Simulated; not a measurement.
# Hf2S: how the free axis answers a strain

Hf2S, P6_3/mmc, a = 3.388 Å, c = 11.805 Å. The structure is a Materials Project entry; whether it is the stable form wasn't checked. The program: PBE, PAW, 420 eV, Γ-centred 12×12×4 mesh on 6 atoms, Gaussian smearing 0.10 eV; no spin polarisation. Series: biaxial strain in the a-b plane, c and atoms relaxed; x is the strain in per cent. y is the change of c in per cent of 11.805 Å.

| x (%) | y (%) |
| --- | --- |
| -4.5 | ? |
| -3.0 | 2.15 |
| -1.5 | 1.08 |
| 0.0 | 0.00 |
| 1.5 | -1.01 |
| 3.0 | -1.92 |
| 4.5 | -2.76 |

**Question.** Fit y = c1 x + c2 x² to the other rows, say what c1 measures, and predict the missing y.

**Answer.** Least squares on the rows shown. y = −0.6798 x + 0.01423 x². With no stress along c, c1 = −2C13/C33 = -0.680. At x = -4.5 the fit asked for gives 3.35 %. The run gave 3.19 %, so the fit is 0.16 % too high, 2.7 % of the span of the series, against an rms of 0.02 % on the fitted rows. The row lies outside the fitted range. With a term in x³ added, a fit to the same known rows predicts 3.26 %, which recovers part of the miss; the known rows don't hold the rest.

Spin–orbit coupling is left out, which can shift energies with elements as heavy as these.

Wall-clock times with 6 atoms in the input, where recorded: PBE single point, 28 s; PBE cell relaxation (6 runs), 2.9 to 4.2 min each. They ran on one thread of AMD EPYC 7R43 (Zen 3). Each time covers all that its run computed. The hosts were shared, so the times are rough. The program was a development build.
